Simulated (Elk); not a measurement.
Crystal: CdTe.

```xyz
2
Lattice="0.0000 3.2050 3.2050 3.2050 0.0000 3.2050 3.2050 3.2050 0.0000" Properties=species:S:1:pos:R:3 pbc="T T T"
Te    4.8075    4.8075    4.8075
Cd    0.0000    0.0000    0.0000
```

Base run:

```yaml
Program: Elk 11.2.3 (patched build)
Functional: PBE
Potentials_or_basis: APW+lo
rgkmax: 8
k_mesh: 7 × 7 × 7
Occupations: fermi-dirac, width 0.05 eV
Spin: spin-orbit coupling, no magnetisation
```

Its results: band gap on the k mesh 0.59 eV, direct.

Q: The run is repeated on the same cell with these changes: spin from spin-orbit coupling, no magnetisation to no spin polarisation; tasks from [0, 21] to [0, 21, 33, 43, 53]. What comes out?

A: Band gap on the k mesh 0.86 eV, direct.

Caveats: some core charge leaks from the spheres; spin-orbit coupling enters by a second variation, which tends to give splittings of heavy p shells too low and no reliable volumes (some runs); spin-orbit coupling is left out, which moves the levels of the heavy elements (some runs).

Wall time of the runs with 2 atoms in the input: PBE band structure, 24 s; PBE band structure with spin-orbit coupling, 88 s. They ran on 4 threads of Arm Neoverse V1. The times give a sense of scale, and aren't a controlled comparison. The hosts were shared with other jobs, which can slow a run.
